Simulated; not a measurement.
Runs of the program on ZrSeS. It takes space group P3m1 (No. 156, trigonal). The conventional cell has a = 3.750 Å, b = 3.750 Å, c = 6.235 Å, α = 90.00°, β = 90.00°, γ = 120.00°. Zr (site symmetry 3m) is surrounded by 3 S at 2.57 Å and 3 Se at 2.70 Å. Se (site symmetry 3m) has 3 Zr at 2.70 Å as nearest neighbours. S (site symmetry 3m) has 3 Zr at 2.57 Å as nearest neighbours. The cell comes from a database or a generator and needn't be the stable form of this composition.

```csv
level,potentials or basis,U,cutoff (eV),hubbard projectors,double counting,gap on the mesh (eV),pressure (GPa),relaxed volume (Å³/atom)
PBEsol,built-in PAW,-,420,-,-,0.41,0.0,23.57
PBEsol,JTH PAW,-,990,-,-,0.41,0.0,(b)
PBEsol+U,built-in PAW,Zr d U = 6 eV,420,ortho-atomic (the default),fll (the default),1.94,0.0,26.01
PBEsol+U,built-in PAW,Zr d U = 8 eV,420,ortho-atomic (the default),fll (the default),2.61,0.0,26.81
PBEsol+U,built-in PAW,Zr d U = 4 eV,420,ortho-atomic (the default),fll (the default),1.37,0.0,(a)
PBEsol+U,built-in PAW,Zr d U = 3 eV,420,ortho-atomic (the default),fll (the default),1.09,0.0,24.67
PBEsol+D3(BJ),built-in PAW,-,420,-,-,0.11,0.0,21.59
```

Alike in all rows: task relaxation of cell and atoms; no spin polarisation; cell relaxed; k mesh 8 × 8 × 5; smearing fermi-dirac 0.05 eV.

Problem. Estimate the missing entries.

Solution. (a) 25.11; (b) 23.53.

Caveats: odd divisions of the mesh miss points on the zone boundary, where band edges often lie, so the gap on the mesh can be too wide; the plane-wave basis is chosen anew once the cell has moved, so the energies of steps on either side of that aren't comparable; this functional lacks dispersion, which binds the layers, so the pressure and a relaxed spacing across them are unreliable (some runs); the PAW data sets come from PBE, with cores solved anew for the run's functional, which leaves a small shift of forces and pressure (some runs).

A k mesh can miss the band edges, and the runs leave out spin-orbit coupling on Se, Zr.

The runs don't all hold the same shells in valence.

Wall times with 3 atoms in the input: PBEsol+U cell relaxation (4 runs), 64 to 94 s each; PBEsol+D3(BJ) cell relaxation, 2 min; PBEsol cell relaxation (2 runs), 90 s to 3.5 min each. They ran on 2 threads of Intel Xeon at 2.5 GHz (Skylake/Cascade Lake). Launch command: `dft run input.yaml --threads 2 --pin off --max-ram 5632MiB --backend cpu --events-out ev --progress --plain --runs-dir out`. Each time covers all that its run computed. The hosts were shared, so the times are rough. The program was a development build.
